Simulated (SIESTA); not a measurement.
Set up this calculation in SIESTA 5.4.2, as the native input.

```yaml
Task: band structure
Functional: LDA
Potentials_or_basis: PseudoDojo 0.4 standard (LDA files)
Basis: DZP (energy shift 0.003 Ry; two zetas on semicore shells)
Grid_cutoff: 500 Ry
Energy_shift: 0.003 Ry
k_mesh: 7 × 7 × 4
Occupations: fermi-dirac, width 0.05 eV
Spin: no spin polarisation
```

Crystal: InP.

```
In P
1.0
     4.16811    0.00000    0.00000
    -2.08406    3.60969    0.00000
     0.00000    0.00000    6.83999
In P
2 2
Direct
  0.33333 0.66667 0.00020
  0.66667 0.33333 0.50020
  0.33333 0.66667 0.37480
  0.66667 0.33333 0.87480
```

Measurements of this composition are mostly on another form, of space group No. 216.

The input as run:

InP.fdf

```
SystemName                      InP
SystemLabel                     InP
NumberOfSpecies                 2
NumberOfAtoms                   4
%block ChemicalSpeciesLabel
  1  49 In
  2  15 P
%endblock ChemicalSpeciesLabel

LatticeConstant                 1.0 Ang
%block LatticeVectors
     4.1681106533     0.0000000000     0.0000000000
    -2.0840553266     3.6096897115     0.0000000000
     0.0000000000     0.0000000000     6.8399900700
%endblock LatticeVectors
AtomicCoordinatesFormat         Fractional
%block AtomicCoordinatesAndAtomicSpecies
     0.3333333333     0.6666666667     0.0001962500  1  In
     0.6666666667     0.3333333333     0.5001962500  1  In
     0.3333333333     0.6666666667     0.3748047500  2  P
     0.6666666667     0.3333333333     0.8748047500  2  P
%endblock AtomicCoordinatesAndAtomicSpecies

%block kgrid.MonkhorstPack
    7   0   0  0.0
    0   7   0  0.0
    0   0   4  0.0
%endblock kgrid.MonkhorstPack
XC.Functional                   LDA
XC.Authors                      PW92
PAO.BasisSize                   DZP
PAO.EnergyShift                 0.003 Ry
Mesh.Cutoff                     500 Ry
OccupationFunction              FD
ElectronicTemperature           0.05 eV
MaxSCFIterations                120
SCF.MustConverge                false
SCF.Mixer.Method                Pulay
SCF.Mixer.Weight                0.25
SCF.Mixer.History               8
SCF.DM.Tolerance                5.0e-05
SCF.H.Tolerance                 1.0e-03 eV
WriteForces                     true
Charge.Mulliken                 end
BandLinesScale                  ReciprocalLatticeVectors
%block BandLines
    1    0.000000   0.000000   0.000000  \Gamma
   11    0.500000   0.000000   0.000000  M
    7    0.333333   0.333333   0.000000  K
   13    0.000000   0.000000   0.000000  \Gamma
    6    0.000000   0.000000   0.500000  A
   11    0.500000   0.000000   0.500000  L
    7    0.333333   0.333333   0.500000  H
   13    0.000000   0.000000   0.500000  A
    1    0.500000   0.000000   0.500000  L
    6    0.500000   0.000000   0.000000  M
    1    0.333333   0.333333   0.000000  K
    6    0.333333   0.333333   0.500000  H
%endblock BandLines
%block PAO.Basis
  In 4
  n=5 0 2
    6.941 0.000
  n=5 1 2
    9.500 0.000
  n=4 2 2
    4.114 0.000
  n=5 2 1
    9.500
%endblock PAO.Basis
```

Potentials or basis: PseudoDojo 0.4 standard (LDA files), DZP (energy shift 0.003 Ry; two zetas on semicore shells).

The run is started by

```sh
$ siesta InP.fdf > InP.out 2>&1
```

It gave:

```
Pressure                : -2.4 GPa
Band gap on the k mesh  : 0.52 eV, direct
Band gap along the path : 0.52 eV, direct
```

Caveat: spin-orbit coupling is left out, which moves the levels of the heavy elements; the basis of atomic orbitals isn't converged, which shifts pressures, moduli and gaps.

Wall time 55 s on 1 thread of Arm Neoverse V2, with other jobs on the host, peak memory 0.36 GiB.
